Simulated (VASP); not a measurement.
# ScS (Fm-3m) in VASP: further runs

Runs on ScS. Level: PBE. Tasks: single point.

All numbers are computed with VASP 6.6.1; they aren't measurements. Logs are shortened: lines on timing, memory, paths and dates and some standing lists are left out, and cuts for length are marked.

## Step 1: Starting point

Symmetry: Fm-3m, No. 225, cubic system. The conventional cell has a = 5.218 Å, b = 5.218 Å, c = 5.218 Å, α = 90.00°, β = 90.00°, γ = 90.00°. Sc (site symmetry m-3m) has 6 S at 2.61 Å as nearest neighbours. S (site symmetry m-3m) has 6 Sc at 2.61 Å as nearest neighbours.

## Step 2: Single point, PBE

The input, INCAR:

```
SYSTEM = ScS
PREC = Accurate
ENCUT = 520
EDIFF = 1E-6
ISMEAR = 0
SIGMA = 0.15
LREAL = .FALSE.
LASPH = .TRUE.
NELM = 100
ALGO = Normal
ISIF = 2
LWAVE = .FALSE.
LCHARG = .FALSE.
GGA = PE
NBANDS = 16
```

The input, KPOINTS:

```
regular mesh
0
G
  12 12 12
  0 0 0
```

The input, POSCAR:

```
ScS
1.0
    0.0000000000      2.6089619804      2.6089619804
    2.6089619804      0.0000000000      2.6089619804
    2.6089619804      2.6089619804      0.0000000000
Sc S
1 1
Direct
    0.5000000000      0.5000000000      0.5000000000
    0.0000000000      0.0000000000      0.0000000000
```

Potentials or basis: VASP PAW PBE potentials, release 64 (Sc_sv, S).

The run is started by

```
$ cat potpaw_PBE.64/Sc_sv/POTCAR potpaw_PBE.64/S/POTCAR > POTCAR
$ mpirun -np 1 vasp_std > vasp.out
```

OUTCAR:

```text
SYSTEM = ScS
   PREC = Accurate
   ENCUT = 520
   EDIFF = 1E-6
   ISMEAR = 0
   LREAL = .FALSE.
   LASPH = .TRUE.
   NELM = 100
   ISIF = 2
   GGA = PE

 ion  position               nearest neighbor table
   1  0.500  0.500  0.500-   2 2.61   2 2.61   2 2.61   2 2.61   2 2.61   2 2.61
   2  0.000  0.000  0.000-   1 2.61   1 2.61   1 2.61   1 2.61   1 2.61   1 2.61

  LATTYP: Found a face centered cubic cell.
 ALAT       =     5.2179239608

  Lattice vectors:

 A1 = (   0.0000000000,   2.6089619804,   2.6089619804)
 A2 = (   2.6089619804,   0.0000000000,   2.6089619804)
 A3 = (   2.6089619804,   2.6089619804,   0.0000000000)

Analysis of symmetry for initial positions (statically):
=====================================================================
 Subroutine PRICEL returns:
 Original cell was already a primitive cell.

 Routine SETGRP: Setting up the symmetry group for a
 face centered cubic supercell.

 Subroutine GETGRP returns: Found 48 space group operations
 (whereof 48 operations were pure point group operations)
 out of a pool of 48 trial point group operations.

The static configuration has the point symmetry O_h .

Analysis of symmetry for dynamics (positions and initial velocities):
=====================================================================
 Subroutine PRICEL returns:
 Original cell was already a primitive cell.

 Routine SETGRP: Setting up the symmetry group for a
 face centered cubic supercell.

 Subroutine GETGRP returns: Found 48 space group operations
 (whereof 48 operations were pure point group operations)
 out of a pool of 48 trial point group operations.

The dynamic configuration has the point symmetry O_h .

 Subroutine INISYM returns: Found 48 space group operations
 (whereof 48 operations are pure point group operations),
 and found     1 'primitive' translations

----------------------------------------------------------------------------------------

                                     Primitive cell

  volume of cell :      35.5168

  direct lattice vectors                    reciprocal lattice vectors
     0.000000000  2.608961980  2.608961980    -0.191647101  0.191647101  0.191647101
     2.608961980  0.000000000  2.608961980     0.191647101 -0.191647101  0.191647101
     2.608961980  2.608961980  0.000000000     0.191647101  0.191647101 -0.191647101

  length of vectors
     3.689629416  3.689629416  3.689629416     0.331942516  0.331942516  0.331942516

  position of ions in fractional coordinates (direct lattice)
     0.500000000  0.500000000  0.500000000
     0.000000000  0.000000000  0.000000000

  ion indices of the primitive-cell ions
   primitive index   ion index
                 1           1
                 2           2

----------------------------------------------------------------------------------------

 KPOINTS: regular mesh

Automatic generation of k-mesh.
 Grid dimensions read from file:
 generate k-points for:   12   12   12

 Generating k-lattice:

  Cartesian coordinates                     Fractional coordinates (reciprocal lattice)
    -0.015970592  0.015970592  0.015970592     0.083333333  0.000000000  0.000000000
     0.015970592 -0.015970592  0.015970592     0.000000000  0.083333333  0.000000000
     0.015970592  0.015970592 -0.015970592     0.000000000  0.000000000  0.083333333

  Length of vectors
     0.027661876  0.027661876  0.027661876

  Shift w.r.t. Gamma in fractional coordinates (k-lattice)
     0.000000000  0.000000000  0.000000000

 Subroutine IBZKPT returns following result:
 ===========================================

 Found     72 irreducible k-points:

 Following reciprocal coordinates:
            Coordinates               Weight
  0.000000  0.000000  0.000000      1.000000
  0.083333  0.000000  0.000000      8.000000
  0.166667  0.000000  0.000000      8.000000
  0.250000  0.000000  0.000000      8.000000
  0.333333  0.000000  0.000000      8.000000
  0.416667  0.000000  0.000000      8.000000
[... 16 lines left out ...]
  0.500000  0.166667  0.000000     24.000000
 -0.416667  0.166667  0.000000     24.000000
 [... further k-points ...]
   k-points           NKPTS =     72   k-points in BZ     NKDIM =     72   number of bands    NBANDS=     16
   number of dos      NEDOS =    301   number of ions     NIONS =      2
   total plane-waves  NPLWV =  21952
   dimension x,y,z NGX =    28 NGY =   28 NGZ =   28
   dimension x,y,z NGXF=    56 NGYF=   56 NGZF=   56
   ions per type =               1   1
   NGX,Y,Z   is equivalent  to a cutoff of  12.62, 12.62, 12.62 a.u.
   NGXF,Y,Z  is equivalent  to a cutoff of  25.23, 25.23, 25.23 a.u.
 SYSTEM =  ScS
   PREC   = accura    normal or accurate (medium, high low for compatibility)
   ISTART =      0    job   : 0-new  1-cont  2-samecut
   ICHARG =      2    charge: 1-file 2-atom 10-const
   ISPIN  =      1    spin polarized calculation?
   LNONCOLLINEAR =      F non collinear calculations
   LSORBIT =      F    spin-orbit coupling
   LASPH  =      T    aspherical Exc in radial PAW
   ENCUT  =  520.0 eV  38.22 Ry    6.18 a.u.   6.86  6.86  6.86*2*pi/ulx,y,z
   NELM   =    100;   NELMIN=  2; NELMDL= -5     # of ELM steps
   EDIFF  = 0.1E-05   stopping-criterion for ELM
   LREAL  =      F    real-space projection
   EDIFFG = 0.1E-04   stopping-criterion for IOM
   NSW    =      0    number of steps for IOM
   IBRION =     -1    ionic relax: 0-MD 1-quasi-New 2-CG
   NFREE  =      0    steps in history (QN), initial steepest desc. (CG)
   ISIF   =      2    stress and relaxation
   ISYM   =      2    0-nonsym 1-usesym 2-fastsym
   POTIM  = 0.5000    time-step for ionic-motion
   TEBEG  =    0.0;   TEEND  =   0.0 temperature during run
   PSTRESS=    0.0 pullay stress
   NELECT =      17.0000    total number of electrons
   NUPDOWN=      -1.0000    fix difference up-down
   EMIN   =  10.00;   EMAX   =-10.00  energy-range for DOS
   EFERMI =   0.00;   METHOD = LEGACY
   ISMEAR =     0;   SIGMA  =   0.15  broadening in eV -4-tet -1-fermi 0-gaus
   EFERMI_NEDOS =   21; number of points for ismear=-14 and -15
   IALGO  =     38    algorithm
   IMIX   =      4    mixing-type and parameters
     AMIX     =   0.40;   BMIX     =  1.00
     AMIX_MAG =   1.60;   BMIX_MAG =  1.00
  volume/ion in A,a.u.               =      17.76       119.84
  Fermi-wavevector in a.u.,A,eV,Ry     =   1.280600  2.419982 22.312678  1.639936
  Thomas-Fermi vector in A             =   2.413018
   LORBIT       =      0    0 simple, 1 ext, 2 COOP (PROOUT), +10 PAW based schemes
   GGA     = PE    functional components
   LHFCALC =     F    Hartree Fock is set to
   AEXX    =    0.0000 exact exchange contribution
   IVDW    =     0    specifies the selected vdW correction
   LEPSILON=     F    determine dielectric tensor
   LRPA    =     F    only Hartree local field effects (RPA)
 non-spin polarized calculation
 Gauss-broadening in eV      SIGMA  =   0.15
  energy-cutoff  :      520.00
  volume of cell :       35.52
 maximum number of plane-waves:       982
   NGX = 13   NGY = 13   NGZ = 13

 number of electron      17.0000004 magnetization

 Free energy of the ion-electron system (eV)
  ---------------------------------------------------
  ext. energy  EPLUGINS =         0.00000000
  ---------------------------------------------------
  free energy    TOTEN  =       -14.12236013 eV

  energy without entropy =      -14.11295299  energy(sigma->0) =      -14.11765656

 E-fermi :   7.5339     XC(G=0): -10.7554

 val. band max:        7.4770284978   @ k =  -0.0833   0.0833   0.0000
 cond. band min:       7.5788321872   @ k =   0.0833   0.0833   0.0000
 fundamental gap:      0.1018036895
 Fermi energy:         7.5338699055

 k-point     1 :       0.0000    0.0000    0.0000
  band No.  band energies     occupation
      1     -42.8701      2.00000
      2     -21.4782      2.00000
      3     -21.4781      2.00000
      4     -21.4781      2.00000
      5      -7.9757      2.00000
      6       4.5036      2.00000
[... 8 lines left out ...]
     15      16.1423      0.00000
     16      17.6904      0.00000

 k-point     2 :       0.0833    0.0000    0.0000
  band No.  band energies     occupation
      1     -42.8691      2.00000
      2     -21.4901      2.00000
      3     -21.4792      2.00000
      4     -21.4792      2.00000
      5      -7.9009      2.00000
      6       4.0225      2.00000
[... 8 lines left out ...]
     15      15.9877      0.00000
     16      17.5649      0.00000

 k-point     3 :       0.1667    0.0000    0.0000
  band No.  band energies     occupation
      1     -42.8663      2.00000
      2     -21.5225      2.00000
      3     -21.4822      2.00000
      4     -21.4822      2.00000
      5      -7.6883      2.00000
      6       3.0075      2.00000
[... 8 lines left out ...]
     15      15.4701      0.00000
     16      17.0676      0.00000

 k-point     4 :       0.2500    0.0000    0.0000
  band No.  band energies     occupation
      1     -42.8626      2.00000
      2     -21.5662      2.00000
      3     -21.4862      2.00000
      4     -21.4862      2.00000
      5      -7.3744      2.00000
      6       1.9199      2.00000
[... 8 lines left out ...]
     15      15.1667      0.00000
     16      16.1164      0.00000
[... 324 lines left out ...]
 k-point    22 :       0.4167    0.1667    0.0000
  band No.  band energies     occupation
      1     -42.8559      2.00000
      2     -21.6114      2.00000
      3     -21.5093      2.00000
      4     -21.5049      2.00000
      5      -6.8818      2.00000
      6       0.8886      2.00000
[... 8 lines left out ...]
     15      13.5008      0.00000
     16      15.4908      0.00000

 k-point    23 :       0.5000    0.1667    0.0000
  band No.  band energies     occupation
      1     -42.8539      2.00000
      2     -21.6301      2.00000
      3     -21.5170      2.00000
      4     -21.5039      2.00000
      5      -6.6912      2.00000
      6       0.5374      2.00000
[... 8 lines left out ...]
     15      13.5941      0.00000
     16      15.0863      0.00000

 k-point    24 :      -0.4167    0.1667    0.0000
  band No.  band energies     occupation
      1     -42.8537      2.00000
      2     -21.6322      2.00000
      3     -21.5225      2.00000
      4     -21.5000      2.00000
      5      -6.6507      2.00000
      6       0.4646      2.00000
[... 8 lines left out ...]
     15      14.0732      0.00000
     16      14.7816      0.00000

 [... further k-points ...]

------------------------ aborting loop because EDIFF is reached ----------------------------------------

  FORCE on cell =-STRESS in cart. coord.  units (eV):
  Direction    XX          YY          ZZ          XY          YZ          ZX
  --------------------------------------------------------------------------------------
  -------------------------------------------------------------------------------------
  Total        0.0442723      0.0442723      0.0442723      0.0000000      0.0000000      0.0000000
  in kB        1.9971446      1.9971446      1.9971446      0.0000000      0.0000000      0.0000000
  external PRESSURE =       1.9971446 kB  Pullay stress =       0.0000000 kB

 VOLUME and BASIS-vectors are now :
 -----------------------------------------------------------------------------
  energy-cutoff  :      520.00
  volume of cell :       35.52
      direct lattice vectors                 reciprocal lattice vectors
     0.000000000  2.608961980  2.608961980    -0.191647101  0.191647101  0.191647101
     2.608961980  0.000000000  2.608961980     0.191647101 -0.191647101  0.191647101
     2.608961980  2.608961980  0.000000000     0.191647101  0.191647101 -0.191647101

 POSITION                                       TOTAL-FORCE (eV/Angst)
 -----------------------------------------------------------------------------------
      2.60896      2.60896      2.60896         0.000000     -0.000000      0.000000
      0.00000      0.00000      0.00000        -0.000000      0.000000     -0.000000
 -----------------------------------------------------------------------------------
    total drift:                                0.000000      0.000000      0.000000

  FREE ENERGIE OF THE ION-ELECTRON SYSTEM (eV)
  ---------------------------------------------------
  free  energy   TOTEN  =       -14.1223601275 eV

  energy  without entropy=      -14.1129529947  energy(sigma->0) =      -14.11765656
```

Run time: 51 s. Hardware: 1 thread of Intel Xeon Platinum 8259CL at 2.50GHz (Skylake/Cascade Lake), shared host; peak memory 0.18 GiB.

What came out:

- Free energy: -14.1224 eV
- Pressure: 0.2 GPa
- Band gap on the k mesh: none (metal or under the smearing width)

(Continued in part 2 of 2.)
